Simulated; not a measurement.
# CdIn2Te4: the cell at several levels of theory

Cell and atoms of CdIn2Te4 built on the database structure prototype are relaxed in turn with PBE, r2SCAN and PBEsol.

Code: an electronic-structure code. PAW datasets, plane waves, zero pressure. Computed at 0 K without zero-point motion; spin polarisation is off.

## Step 1: The system as given

Space group I-4 (No. 82), tetragonal; a = 6.361 Å, c = 12.606 Å in the conventional setting, 36.44 Å³ an atom. Near Cd stand 4 Te at 2.85 Å; near In stand 4 Te at 2.82 Å; near Te stand 2 In at 2.82 Å and 1 Cd at 2.85 Å.

As a file:

```
Cd In Te
1.0
    -3.18075    3.18075    6.30283
     3.18075   -3.18075    6.30283
     3.18075    3.18075   -6.30283
Cd In Te
1 2 4
Direct
  0.00000 0.00000 0.00000
  0.50000 0.50000 0.00000
  0.25000 0.75000 0.50000
  0.40912 0.90394 0.04082
  0.09606 0.13688 0.50518
  0.63170 0.59088 0.49482
  0.86312 0.36830 0.95918
```

## Step 2: Relaxation with PBE

input.yaml

```yaml
crystal:
  lattice:
    - [-3.1807499126, 3.1807499126, 6.3028290368]
    - [3.1807499126, -3.1807499126, 6.3028290368]
    - [3.1807499126, 3.1807499126, -6.3028290368]
  atoms:
    - { symbol: Cd, position: [0.0, 0.0, 0.0] }
    - { symbol: In, position: [0.5, 0.5, 0.0] }
    - { symbol: In, position: [0.25, 0.75, 0.5] }
    - { symbol: Te, position: [0.40911682, 0.90393569, 0.04081867] }
    - { symbol: Te, position: [0.09606431, 0.13688298, 0.50518113] }
    - { symbol: Te, position: [0.63170185, 0.59088318, 0.49481887] }
    - { symbol: Te, position: [0.86311702, 0.36829815, 0.95918133] }
kpoints:
  mp_grid: { grid: [6, 6, 6] }
hamiltonian:
  xc: pbe
scf:
  occupations: { method: fermi_dirac, width: 0.02 }
relax:
  f_tol: 0.005
  cell: {}
```

Started as:

```console
> dft run input.yaml --threads 2 --pin off --max-ram 29491MiB --backend cpu --events-out ev --progress --plain --runs-dir out
```

The log of the run:

```text
Engine: dft, x86_64-unknown-linux-gnu
Pseudopotentials: kind: paw
Pseudopotential: Cd, paw, valence charge 20, recommended cutoff 420 eV (normal), Cd.paw
Pseudopotential: In, paw, valence charge 13, recommended cutoff 420 eV (normal), In.paw
Pseudopotential: Te, paw, valence charge 16, recommended cutoff 420 eV (normal), Te.paw
Functional definition: PBE
  parameter kappa = 0.804
  parameter beta = 0.06672455060314922
  exchange = pbe_x(kappa = kappa, mu = beta*pi^2/3)
  correlation = pbe_c(beta = beta)
Crystal: 7 atoms, lattice volume = 255.067 Å³
Basis set: ecut = 420 eV, 4933 PW (Γ), exchange–correlation on 108×108×108 points (8 copies of the dense FFT grid, shifted against one another)
Bands: 66, of which v1, the nominal top of the filled ones, is band 55 counted from 1 (54 counted from 0)
Symmetry: 4 space group operations
Space group: I-4 (ITA 82), of the structure as read, at distance tolerance 6.3e-5 Å
k-points: 36 of 216 (time reversal used)
Non-local potential: Cd, projectors of the file, l = 0: 3, l = 1: 2, l = 2: 2, l = 3: 1
Non-local potential: In, projectors of the file, l = 0: 2, l = 1: 2, l = 2: 2, l = 3: 2
Non-local potential: Te, projectors of the file, l = 0: 2, l = 1: 2, l = 2: 2, l = 3: 2
PAW form: soft (Blöchl's): semilocal exchange-correlation on the pseudo side does not see the compensation charge
PAW one-centre angular grid: Cd, 590 points (default); XC on 64 Gauss nodes
PAW one-centre angular grid: In, 590 points (default); XC on 64 Gauss nodes
PAW one-centre angular grid: Te, 590 points (default); XC on 64 Gauss nodes
Initial density: superposition of atomic densities (neutral atoms: chi_scale 0, normalization atom), corrected by the library's trained network
Initial wavefunctions: pseudopotential atomic-orbital guess
Functional: x = pbe(κ = 0.804, μ = 0.2195149727645171), c = pbe(β = 0.06672455060314922)
SCF iter   1: F=—  HF=-47372.642597 eV  |F-HF|=—  |Δ(HF+E_count)|=         —  Δρ=8.67e-4  dr2=3.40e-3  ethr=1.77e-3  ⟨swp⟩=6.8  Hψ=8981  notcnv=0  defer=12
preconditioner: auto → Resta (q_TF=auto, 2.371 Å⁻¹)  ε∞=3.3  [insulator: Δε(μ)=0.923 eV  Ē_g=12.148 eV  σ=0.020 eV  W_gap=1.00  n_scr=60 (ndim 8)  ℏωp=18.3 eV  f_vac=0.115  D(μ)=0.00/eV (n_scr^D=0)  ε∞_Penn≈3.3]
SCF iter   2: F=—  HF=-47372.643448 eV  |F-HF|=—  |Δ(HF+E_count)|=   8.52e-4  Δρ=4.59e-4  dr2=7.92e-4  ethr=3.09e-6  ⟨swp⟩=3.4  Hψ=5031  notcnv=0  defer=165
SCF iter   3: F=—  HF=-47372.643791 eV  |F-HF|=—  |Δ(HF+E_count)|=   3.42e-4  Δρ=1.43e-4  dr2=7.45e-5  ethr=7.20e-7  ⟨swp⟩=2.0  Hψ=3135  notcnv=0  defer=165
SCF iter   4: F=—  HF=-47372.643777 eV  |F-HF|=—  |Δ(HF+E_count)|=   1.43e-5  Δρ=5.66e-5  dr2=1.55e-5  ethr=6.77e-8  ⟨swp⟩=2.0  Hψ=2880  notcnv=0  defer=165
SCF iter   5: F=—  HF=-47372.643795 eV  |F-HF|=—  |Δ(HF+E_count)|=   1.86e-5  Δρ=2.51e-5  dr2=1.61e-6  ethr=1.41e-8  ⟨swp⟩=2.0  Hψ=2967  notcnv=0  defer=165
SCF iter   6: F=—  HF=-47372.643797 eV  |F-HF|=—  |Δ(HF+E_count)|=   1.43e-6  Δρ=1.03e-5  dr2=2.28e-7  ethr=1.47e-9  ⟨swp⟩=2.0  Hψ=4191  notcnv=0  defer=165
SCF iter   7: F=-47372.643797 eV  HF=-47372.643797 eV  |F-HF|=1.58e-8  |Δ(HF+E_count)|=   1.46e-7  Δρ=2.17e-6  dr2=2.10e-8  ethr=9.09e-11  ⟨swp⟩=5.0  Hψ=7659  notcnv=0
SCF 1 converged in 7 iterations: F = -47372.643797 eV  dr2 = 2.10e-8
relax step   1: F+E_penalty+E_count = -47372.64379675 eV  Δ(F+E_penalty+E_count) = +0.000e0 eV  max|allowed force component| = 1.426e-1 eV/Å  Δτ_max = 0.0000 Å  P = +1.030 GPa  Ω = 255.067 Å³  (7 SCF iters, dr2 threshold 1.00e-7 eV, accepted)
Crystal: 7 atoms, lattice volume = 262.425 Å³
Basis set: ecut = 420 eV, 5045 PW (Γ), exchange–correlation on 108×108×108 points (8 copies of the dense FFT grid, shifted against one another)
Initial density: handed on by an earlier stage of this run
Initial wavefunctions: those handed on with the density
iter 1 solved again at ethr=5.81e-6 eV; its pass at ethr=3.10e-3 eV (dr2=6.39e-3 eV) is discarded
SCF iter   1: F=—  HF=-47372.654531 eV  |F-HF|=—  |Δ(HF+E_count)|=         —  Δρ=1.65e-3  dr2=6.42e-3  ethr=5.81e-6  ⟨swp⟩=3.4  Hψ=11063  notcnv=0
preconditioner: auto → Resta (q_TF=auto, 2.360 Å⁻¹)  ε∞=3.3  [insulator: Δε(μ)=0.768 eV  Ē_g=11.982 eV  σ=0.020 eV  W_gap=1.00  n_scr=60 (ndim 8)  ℏωp=18.0 eV  f_vac=0.121  D(μ)=0.00/eV (n_scr^D=0)  ε∞_Penn≈3.3]
SCF iter   2: F=—  HF=-47372.653712 eV  |F-HF|=—  |Δ(HF+E_count)|=   8.19e-4  Δρ=8.62e-4  dr2=1.61e-3  ethr=5.81e-6  ⟨swp⟩=3.0  Hψ=4305  notcnv=0
SCF iter   3: F=—  HF=-47372.653776 eV  |F-HF|=—  |Δ(HF+E_count)|=   6.46e-5  Δρ=1.99e-4  dr2=1.33e-4  ethr=1.46e-6  ⟨swp⟩=2.1  Hψ=2723  notcnv=0
SCF iter   4: F=—  HF=-47372.653734 eV  |F-HF|=—  |Δ(HF+E_count)|=   4.29e-5  Δρ=5.36e-5  dr2=8.77e-6  ethr=1.21e-7  ⟨swp⟩=2.0  Hψ=3132  notcnv=0
SCF iter   5: F=—  HF=-47372.653744 eV  |F-HF|=—  |Δ(HF+E_count)|=   1.05e-5  Δρ=3.03e-5  dr2=2.11e-6  ethr=7.97e-9  ⟨swp⟩=2.0  Hψ=4356  notcnv=0
SCF iter   6: F=-47372.653746 eV  HF=-47372.653745 eV  |F-HF|=2.13e-7  |Δ(HF+E_count)|=   1.25e-6  Δρ=6.57e-6  dr2=1.40e-7  ethr=6.36e-10  ⟨swp⟩=5.0  Hψ=7979  notcnv=0
SCF 2 converged in 6 iterations: F = -47372.653746 eV  dr2 = 1.40e-7
relax step   2: F+E_penalty+E_count = -47372.65374555 eV  Δ(F+E_penalty+E_count) = -9.949e-3 eV  max|allowed force component| = 1.282e-1 eV/Å  Δτ_max = 0.0480 Å  P = -0.562 GPa  Ω = 262.425 Å³  energy of the carried Pulay correction = -1.351e-3 eV  (6 SCF iters, dr2 threshold 7.00e-7 eV, accepted)
Crystal: 7 atoms, lattice volume = 261.569 Å³
Basis set: ecut = 420 eV, 5029 PW (Γ), exchange–correlation on 108×108×108 points (8 copies of the dense FFT grid, shifted against one another)
iter 1 solved again at ethr=3.25e-6 eV; its pass at ethr=3.10e-3 eV (dr2=3.57e-3 eV) is discarded
SCF iter   1: F=—  HF=-47372.666988 eV  |F-HF|=—  |Δ(HF+E_count)|=         —  Δρ=1.19e-3  dr2=3.66e-3  ethr=3.25e-6  ⟨swp⟩=2.5  Hψ=9666  notcnv=0
preconditioner: auto → Resta (q_TF=auto, 2.362 Å⁻¹)  ε∞=3.3  [insulator: Δε(μ)=0.852 eV  Ē_g=12.038 eV  σ=0.020 eV  W_gap=1.00  n_scr=60 (ndim 8)  ℏωp=18.1 eV  f_vac=0.118  D(μ)=0.00/eV (n_scr^D=0)  ε∞_Penn≈3.3]
SCF iter   2: F=—  HF=-47372.666229 eV  |F-HF|=—  |Δ(HF+E_count)|=   7.59e-4  Δρ=5.97e-4  dr2=6.80e-4  ethr=3.25e-6  ⟨swp⟩=2.6  Hψ=4006  notcnv=0
SCF iter   3: F=—  HF=-47372.666118 eV  |F-HF|=—  |Δ(HF+E_count)|=   1.11e-4  Δρ=1.61e-4  dr2=6.19e-5  ethr=6.18e-7  ⟨swp⟩=2.6  Hψ=3385  notcnv=0
SCF iter   4: F=—  HF=-47372.666128 eV  |F-HF|=—  |Δ(HF+E_count)|=   1.04e-5  Δρ=3.64e-5  dr2=3.62e-6  ethr=5.63e-8  ⟨swp⟩=2.0  Hψ=3115  notcnv=0
SCF iter   5: F=-47372.666130 eV  HF=-47372.666130 eV  |F-HF|=1.59e-7  |Δ(HF+E_count)|=   1.28e-6  Δρ=1.59e-5  dr2=6.03e-7  ethr=6.36e-10  ⟨swp⟩=5.0  Hψ=8222  notcnv=0
SCF 3 converged in 5 iterations: F = -47372.666130 eV  dr2 = 6.03e-7
relax step   3: F+E_penalty+E_count = -47372.66612968 eV  Δ(F+E_penalty+E_count) = -1.238e-2 eV  max|allowed force component| = 9.800e-3 eV/Å  Δτ_max = 0.0358 Å  P = -0.055 GPa  Ω = 261.569 Å³  energy of the carried Pulay correction = -1.197e-3 eV  (5 SCF iters, dr2 threshold 7.00e-7 eV, accepted)
Crystal: 7 atoms, lattice volume = 260.610 Å³
iter 1 solved again at ethr=1.66e-7 eV; its pass at ethr=3.10e-3 eV (dr2=1.82e-4 eV) is discarded
SCF iter   1: F=—  HF=-47372.666596 eV  |F-HF|=—  |Δ(HF+E_count)|=         —  Δρ=2.36e-4  dr2=1.67e-4  ethr=1.66e-7  ⟨swp⟩=3.0  Hψ=9801  notcnv=0
preconditioner: auto → Resta (q_TF=auto, 2.363 Å⁻¹)  ε∞=3.3  [insulator: Δε(μ)=0.843 eV  Ē_g=12.047 eV  σ=0.020 eV  W_gap=1.00  n_scr=60 (ndim 8)  ℏωp=18.1 eV  f_vac=0.116  D(μ)=0.00/eV (n_scr^D=0)  ε∞_Penn≈3.3]
SCF iter   2: F=—  HF=-47372.666572 eV  |F-HF|=—  |Δ(HF+E_count)|=   2.44e-5  Δρ=1.07e-4  dr2=2.34e-5  ethr=1.52e-7  ⟨swp⟩=2.0  Hψ=3924  notcnv=0
SCF iter   3: F=—  HF=-47372.666551 eV  |F-HF|=—  |Δ(HF+E_count)|=   2.10e-5  Δρ=3.46e-5  dr2=2.71e-6  ethr=2.12e-8  ⟨swp⟩=3.0  Hψ=4212  notcnv=0
SCF iter   4: F=—  HF=-47372.666501 eV  |F-HF|=—  |Δ(HF+E_count)|=   5.01e-5  Δρ=5.97e-6  dr2=1.28e-7  ethr=2.47e-9  ⟨swp⟩=2.0  Hψ=3132  notcnv=0
SCF iter   5: F=—  HF=-47372.666501 eV  |F-HF|=—  |Δ(HF+E_count)|=   1.14e-7  Δρ=2.53e-6  dr2=1.96e-8  ethr=1.17e-10  ⟨swp⟩=2.0  Hψ=4320  notcnv=0
SCF iter   6: F=-47372.666501 eV  HF=-47372.666501 eV  |F-HF|=2.10e-9  |Δ(HF+E_count)|=   2.05e-8  Δρ=9.18e-7  dr2=2.01e-9  ethr=7.27e-12  ⟨swp⟩=5.0  Hψ=8077  notcnv=0
SCF 4 converged in 6 iterations: F = -47372.666501 eV  dr2 = 2.01e-9
relax step   4: F+E_penalty+E_count = -47372.66650090 eV  Δ(F+E_penalty+E_count) = -3.712e-4 eV  max|allowed force component| = 3.350e-3 eV/Å  Δτ_max = 0.0061 Å  P = +0.010 GPa  Ω = 260.610 Å³  energy of the carried Pulay correction = -1.023e-3 eV  (6 SCF iters, dr2 threshold 7.99e-9 eV, accepted)
Initial wavefunctions: pseudopotential atomic-orbital guess (no wavefunctions were taken with the density)
iter 1 solved again at ethr=2.34e-7 eV; its pass at ethr=3.10e-3 eV (dr2=2.57e-4 eV) is discarded
SCF iter   1: F=—  HF=-47372.665602 eV  |F-HF|=—  |Δ(HF+E_count)|=         —  Δρ=1.42e-4  dr2=1.58e-6  ethr=2.34e-7  ⟨swp⟩=4.0  Hψ=15675  notcnv=0
preconditioner: auto → Resta (q_TF=auto, 2.363 Å⁻¹)  ε∞=3.3  [insulator: Δε(μ)=0.845 eV  Ē_g=12.046 eV  σ=0.020 eV  W_gap=1.00  n_scr=60 (ndim 8)  ℏωp=18.1 eV  f_vac=0.117  D(μ)=0.00/eV (n_scr^D=0)  ε∞_Penn≈3.3]
SCF iter   2: F=—  HF=-47372.667018 eV  |F-HF|=—  |Δ(HF+E_count)|=   1.42e-3  Δρ=7.11e-5  dr2=3.62e-7  ethr=1.43e-9  ⟨swp⟩=2.0  Hψ=4315  notcnv=0
SCF iter   3: F=—  HF=-47372.667511 eV  |F-HF|=—  |Δ(HF+E_count)|=   4.93e-4  Δρ=9.43e-6  dr2=1.27e-8  ethr=3.29e-10  ⟨swp⟩=2.0  Hψ=3132  notcnv=0
SCF iter   4: F=—  HF=-47372.667519 eV  |F-HF|=—  |Δ(HF+E_count)|=   8.24e-6  Δρ=8.53e-7  dr2=6.76e-10  ethr=1.16e-11  ⟨swp⟩=2.0  Hψ=4356  notcnv=0
SCF iter   5: F=—  HF=-47372.667519 eV  |F-HF|=—  |Δ(HF+E_count)|=   3.68e-8  Δρ=1.67e-7  dr2=1.15e-10  ethr=1.00e-12  ⟨swp⟩=5.0  Hψ=8212  notcnv=0
SCF iter   6: F=-47372.667519 eV  HF=-47372.667519 eV  |F-HF|=1.02e-10  |Δ(HF+E_count)|=  4.15e-10  Δρ=6.50e-8  dr2=1.98e-11  ethr=1.00e-12  ⟨swp⟩=4.1  Hψ=7599  notcnv=0
SCF 5 converged in 6 iterations: F = -47372.667519 eV  dr2 = 1.98e-11
relax step   5: F+E_penalty+E_count = -47372.66751945 eV  Δ(F+E_penalty+E_count) = -1.019e-3 eV  max|allowed force component| = 3.369e-3 eV/Å  Δτ_max = 0.0000 Å  P = +0.009 GPa  Ω = 260.610 Å³  stress off target by 1.14e-2 GPa  SCF on the basis re-selected at this cell (its energy is not comparable with the rows above)  (6 SCF iters)
basis re-selected at this cell: Δ(F+E_penalty+E_count) = -1.019e-3 eV, ΔP = -0.001 GPa vs the last step (what re-selecting the basis moved, of the pressure what is left beyond the Pulay correction that the steps carried, after the strain that the cell walked since its last selection, with what the two solves' SCF thresholds leave and, on support functions, any second-order correction that the steps lacked; it is no measure of the basis error at this ecutwfc). This SCF's stress stands 1.14e-2 GPa from its target on what of the cell is left free (relax.cell.stress_tol is 5.00e-2 GPa) and its largest allowed force component is 3.37e-3 eV/Å (relax.f_tol is 5.00e-3 eV/Å): within both
SCF converged after 6 iterations
Free energy (F): -47372.667519 eV
Harris-Foulkes:  -47372.667519 eV  (|F-HF|=1.02e-10)
Internal energy: -47372.667519 eV  (E = F + TS)
E sigma→0 (E₀):  -47372.667519 eV
Fermi energy:    6.660104 eV
--- Per-component energies (eV) ---
  E_band       = -1839.211078
  E_kinetic    = 1708.603405
  E_local      = -12947.929301  (includes V_loc(G=0)·N_el)
  E_nonlocal   = -472.601560
  E_hartree    = 6687.362494
  E_xc         = -1101.532634
  E_vxc        = -832.672453  (∫ρ·V_xc dr)
  E_paw        = -31043.970358  (= ΣΔE_a)
  E_vpaw       = -2669.335706  (= ΣTr[D̂ρ^β])
  E_aug_tail   = -0.000688  (compensation charges beyond the density's cutoff)
  E_ewald      = -10202.598877
  E_smearing   = -0.000000  (= −TS)
  E_closure    = -0.000000  (closes the sum)
  Σ components = -47372.667519   (vs F -47372.667519, Δ=0.00e0)
--- Forces (eV/Å), atoms counted from 1 ---
  atom   1  Cd    -0.00000000    -0.00000000     0.00000000
  atom   2  In    -0.00000000     0.00000000     0.00000000
  atom   3  In     0.00000000     0.00000000     0.00000000
  atom   4  Te     0.00215301     0.00057527    -0.00336915
  atom   5  Te     0.00057527    -0.00215301     0.00336915
  atom   6  Te    -0.00057527     0.00215301     0.00336915
  atom   7  Te    -0.00215301    -0.00057527    -0.00336915
  max |Σ_I F_I| component: 1.06e-17 eV/Å
--- Stress (GPa, compression-positive) ---
        0.011383      -0.000000      -0.000000
        0.000000       0.011383      -0.000000
       -0.000000      -0.000000       0.004687
  P = ⅓ Tr σ = 0.0092 GPa (0.092 kbar)
--- Relaxed structure (4 steps of the walk, 4 accepted, 1 SCFs on fresh bases) ---
  F+E_penalty+E_count = -47372.66751945 eV   max|allowed force component| = 3.369e-3 eV/Å   (the final SCF, on the basis selected at the relaxed cell)
  cell:  # Å, volume = 260.6100 Å³
    - [-3.2032993873279403, 3.2032993873279403, 6.349448694813179]
    - [3.2032993873279403, -3.2032993873279403, 6.349448694813179]
    - [3.2032993873279403, 3.2032993873279403, -6.349448694813179]
  atoms:
    - { symbol: Cd, position: [9.748028407071933e-20, 1.7539198610160798e-19, 2.532130316003846e-19] }
    - { symbol: In, position: [0.5, 0.5, 2.3643260005214056e-19] }
    - { symbol: In, position: [0.24999999999999997, 0.7500000000000001, 0.5000000000000001] }
    - { symbol: Te, position: [0.4109236253481763, 0.906747692043514, 0.044113635022719616] }
    - { symbol: Te, position: [0.09325230795648612, 0.1373659429792057, 0.5041759333046624] }
    - { symbol: Te, position: [0.6331900096745435, 0.5890763746518238, 0.49582406669533785] }
    - { symbol: Te, position: [0.8626340570207944, 0.3668099903254566, 0.9558863649772806] }
```

Wall time 2 min (2 threads of AMD EPYC 7R13 (Zen 3), shared host); peak memory 0.87 GiB.

The steps:

```tsv
step	energy change (meV/atom)	largest force (eV/Å)	pressure (GPa)	volume (Å³/atom)
1	0.0	0.1426	1.03	36.438
2	-1.4	0.1282	-0.56	37.489
3	-3.2	0.0098	-0.05	37.367
4	-3.2	0.0034	0.01	37.230
5	-3.4	0.0034	0.01	37.230
```

Step 5 solves the same cell on a plane-wave basis chosen anew, so the energy can jump there without a move.

The table lists every geometry solved, with passes on a fresh basis, whose energies don't compare exactly with the rows above.

```
                       before   after   change
                a (Å)   6.361   6.407  +0.71 %
                c (Å)  12.606  12.699  +0.74 %
     volume (Å³/atom)  36.438  37.230  +2.17 %
shortest distance (Å)   2.816   2.846  +1.07 %
          space group     I-4     I-4     same
```

(Continued in part 2 of 3.)
